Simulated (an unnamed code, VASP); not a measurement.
One calculation of BeTe, two programs

```
Be Te
1.0
     3.99664    0.00000    0.00000
    -1.99832    3.46119    0.00000
     0.00000    0.00000    6.58677
Be Te
2 2
Direct
  0.66667 0.33333 0.50043
  0.33333 0.66667 0.00043
  0.66667 0.33333 0.87457
  0.33333 0.66667 0.37457
```

The cell comes from a database or a generator and needn't be the stable form of this composition.

Alike in both runs: task single point; functional PBE; k mesh 6 × 6 × 4; occupations gaussian, width 0.1 eV; no spin polarisation.

```csv
,VASP,unnamed code
version,VASP 6.6.1,unnamed code
potentials or method,"VASP PAW PBE potentials, release 64 (Be, Te)","scalar-relativistic, plane waves, PAW"
plane-wave cutoff (eV),520,420
valence electrons in the cell,16,36
```

|  | VASP | unnamed code | unnamed code less VASP |
| --- | --- | --- | --- |
| gap on the k mesh at the Fermi level (eV) | 2.23 | 2.24 | +0.014 |
| least direct gap on the mesh (eV) | 2.71 | 2.72 | +0.011 |
| pressure (GPa) | 0.0 | -0.2 | -0.14 |
| rms of the force components (eV/Å) | 0.006 | 0.006 | -0.0005 |

Atom by atom the forces differ by 0.001 eV/Å (rms over components). The two sets of potentials don't hold the same shells in valence.

Caveats: spin-orbit coupling is left out, which moves the levels of the heavy elements. A k mesh can miss the band edges.

Run times:

|  | VASP | unnamed code |
| --- | --- | --- |
| wall time | not given | 2.6 s |
| run on | 1 core | 1 thread |
| processor | Intel Xeon 6975P-C (Granite Rapids) | Intel Xeon Platinum 8375C (Ice Lake) |
| launch command | `mpirun -np 1 vasp_std > vasp.out` | `dft run input.yaml --threads 1 --pin off --max-ram 2560MiB --backend cpu --events-out ev --progress --plain --runs-dir out` |

Each time is that of a single run on a host shared with other jobs, which can slow it. A run may also have computed things that aren't shown. The unnamed code was a development build. These times show the scale of the cost.
